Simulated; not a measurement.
**Electron masses and the choice of a transistor channel**

Plane-wave DFT, PBE, scalar-relativistic PAW potentials, cutoff 420 eV, no spin-orbit coupling; no spin polarisation. Relaxed crystals whose conduction band edge is a single valley at Γ; masses by central differences along the Cartesian axes of the standard setting.

```csv
crystal,gap (eV),gap kind,m_x,m_y,m_z (mₑ)
AlAgS₂ (P3m1),1.71,indirect,0.227,0.227,0.137
ZnO (P6_3mc),0.74,direct,0.137,0.137,0.138
Si₃N₄ (P6_3/m),4.25,indirect,1.46,1.46,0.218
ZnSe (F-43m),1.15,direct,0.0906,0.0906,0.0906
TiO₂ (P4_2/mnm),1.86,direct,1.16,1.16,0.577
MgO (Fm-3m),4.46,direct,0.337,0.337,0.337
```

Take a film 7 nm thick, normal along z, current along x, at 300 K. Work out the injection velocity, the density-of-states capacitance and the confinement shift.

For a non-degenerate gas v_T = √(2k_BT/πm_x) = 5.38×10⁶ cm/s ÷ √(m_x/mₑ); one valley with both spins has C_Q = e²√(m_x m_y)/πħ² = 66.9 μF/cm² × √(m_x m_y)/mₑ; hard walls lift the first subband by ħ²π²/(2m_z t²) = 376 meV nm² ÷ (t² m_z/mₑ).
```csv
crystal,v_T (10⁷ cm/s),C_Q (μF/cm²),shift (meV)
AlAgS₂ (P3m1),1.13,15.2,56
ZnO (P6_3mc),1.45,9.2,56
Si₃N₄ (P6_3/m),0.45,97.7,35
ZnSe (F-43m),1.79,6.1,85
TiO₂ (P4_2/mnm),0.50,77.6,13
MgO (Fm-3m),0.93,22.5,23
```

With a gate oxide of 1 nm equivalent thickness (3.45 μF/cm²), which gives the most current per gate overdrive in the ballistic limit?

The gate capacitance is the series value C_G = 1/(1/C_ox + 1/C_Q), and the current goes as C_G v_T: ZnSe (F-43m) 1.00, ZnO (P6_3mc) 0.93, AlAgS₂ (P3m1) 0.81, MgO (Fm-3m) 0.71, TiO₂ (P4_2/mnm) 0.42, Si₃N₄ (P6_3/m) 0.38 (relative). For an isotropic mass C_G v_T peaks where C_Q = C_ox, at about 0.05 mₑ. This measure doesn't part those within 10 % of the top value: ZnSe (F-43m), ZnO (P6_3mc). C_Q is the degenerate value and v_T the non-degenerate one; at high drain bias only forward-going states fill, which halves C_Q, while degeneracy raises the velocity, so values within about 10 % of each other aren't ranked. Scattering and the charge centroid are left out, and so are side valleys, which confinement lifts less and can make the lowest. Members with gaps over 3 eV here are hard to dope and contact. Silver ions tend to drift in the gate field. In oxides whose conduction band is of d states, electrons tend to self-trap as polarons, and the band mass says little. Where the shift is under 25 meV (TiO₂ (P4_2/mnm), MgO (Fm-3m)) higher subbands (the second lies three shifts above the first) fill in part at 300 K, so C_Q is larger than given. Semilocal functionals give gaps too small and so, as a rule, masses too light.

Cost: about 8.8 core-minutes for the runs cited, on Arm Neoverse V1, Intel Xeon Processor @ 2.50GHz (Skylake/Cascade Lake), Arm Neoverse V2 and other processors (shared hosts).